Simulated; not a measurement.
TaRu: the effect of functional

The system is TaRu.

```xyz
2
Lattice="1.6318 -2.3100 0.0000 1.6318 2.3100 0.0000 0.0000 0.0000 4.1062" Properties=species:S:1:pos:R:3 pbc="T T T"
Ta    1.6318    0.0000    2.0531
Ru    0.0000    0.0000    0.0000
```

The cell comes from a database or a generator and needn't be the stable form of this composition.

The cell isn't the ideal one: volume scaled by 0.96.

Alike in all runs:

- Program: an electronic-structure code
- Task: single point
- Potentials or basis: built-in PAW
- k mesh: 10 × 10 × 7
- Occupations: fermi-dirac, width 0.05 eV
- Spin: no spin polarisation

```tsv
functional	cutoff	pressure (GPa)
LDA	420 eV (not typed: the program's choice for these potentials)	-4.3
PBEsol	420 eV (not typed: the program's choice for these potentials)	?
r2SCAN	500 eV (not typed: the program's choice for these potentials)	5.4
```

Q: What does the run with functional PBEsol give?

A: Pressure 1.3 GPa.

Caveats: the PAW data sets come from PBE, with cores solved anew for the run's functional, which leaves a small shift of forces and pressure.

Wall time of the runs with 2 atoms in the input: LDA single point, 8.5 s; PBEsol single point, 10 s; r2SCAN single point, 18 s. They ran on 2 threads of Intel Xeon at 2.5 GHz (Skylake/Cascade Lake). This isn't a like-for-like benchmark. The hosts were shared, so the times are rough. The program was a development build.
